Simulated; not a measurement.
# AlB2-type ScB₂

**What was measured.** A cell as deposited of hexagonal ScB2 (space group P6/mmm), temperature not stated, from the Crystallography Open Database (1967), has a, c = 3.150, 3.520 Å and 10.08 Å³/atom.

Computed with an electronic-structure code (plane waves, PAW, 420 eV cutoff): PBE, scalar-relativistic, no spin polarisation, Γ-centred 12×12×10 mesh, 0.05 eV Gaussian smearing; PAW files: the program's generated set soft_2.

```cif
data_structure
_symmetry_space_group_name_H-M 'P 1'
_symmetry_Int_Tables_number 1
_cell_length_a 3.1437
_cell_length_b 3.1437
_cell_length_c 3.5203
_cell_angle_alpha 90.000
_cell_angle_beta 90.000
_cell_angle_gamma 120.000
_cell_volume 30.13
loop_
_atom_site_label
_atom_site_type_symbol
_atom_site_fract_x
_atom_site_fract_y
_atom_site_fract_z
_atom_site_occupancy
Sc1 Sc 0.00000 0.00000 0.00000 1
B1 B 0.33333 0.66667 0.50000 1
B2 B 0.66667 0.33333 0.50000 1
```

The start was a prototype's sites filled with these elements; the Crystallography Open Database holds the compound in this structure.

The geometry was relaxed with PBE and stays fixed; the gap of the first row includes a band path, the others are on their meshes. A negative pressure means that the level wants a smaller cell.

| level | k-mesh | gap (eV) | P (GPa) | rough cost (core-min) |
| --- | --- | --- | --- | --- |
| PBE | 12×12×10 | metal | 0.0 | – |
| r²SCAN | 12×12×10, 500 eV | metal | 0.1 | 0.14 |
| LDA | 12×12×10 | metal | -9.1 | 0.06 |
| PBE with spin–orbit coupling | 12×12×10 | metal | 0.0 | 0.4 |

Q: Give the gap and the pressure for PBEsol (12×12×10).

A: Gap zero (metallic), pressure -4.1 GPa; cost of the order of 3 core-seconds.

**Reading the ladder.**

To first order a pressure P at this geometry moves the equilibrium volume by ΔV/V ≈ P/B0, with B0 = 190 GPa from PBE's equation of state: PBEsol −4.09/189.8 = −2.2 %, about 9.8 Å³/atom; LDA −9.07/189.8 = −4.8 %, about 9.6 Å³/atom (from 10.04). These are estimates, not relaxations.

The database's cell has 10.08 Å³/atom; among these estimates PBE comes closest.

The pressures rise from LDA over PBEsol to PBE. The gradient terms favour an uneven density and so weaken the binding; PBEsol's are smaller than PBE's, and LDA has none.

**Against experiment.** PBE gives 3.144, 3.520 Å and 10.04 Å³/atom, −0.4 % in volume (−0.1 % in length) from the database's cell. Agreement this close is partly luck: the calculation is for a static lattice, the crystal has zero-point motion and thermal expansion, roughly 0.7 to 1.6 % in volume at 300 K (room temperature assumed) by Grüneisen's rule, γ·3k_BT/(B0·V0) with γ of 1 to 2.5.

The cell is a metal with an odd number of electrons, and spin polarisation wasn't tried.

Pressures are a third of the stress tensor's trace; costs are rough, on shared cores (Arm Neoverse V1).

ScB₂ is metallic at every level, but this says little about the functionals: with an odd number of electrons per cell and doubly occupied bands, at least one band must stay partly filled. Spin–orbit coupling doesn't change this, because inversion and time-reversal symmetry keep the bands doubly degenerate. Its negligible effect on the pressure fits two light elements.

The bonding is that of a boron network held together by covalent σ and π bonds, with scandium giving up much of its valence charge and its d states mixing with the boron π states. Scandium brings one valence electron fewer than titanium, so the bonding states that are essentially filled in TiB₂ are probably not quite filled here.

r²SCAN nearly reproduces PBE's equilibrium volume, whereas LDA binds too strongly. The choice of functional therefore matters far more for the size of the cell than relativistic coupling does. The pressures don't show how a contraction would divide between the boron planes and the stacking direction.
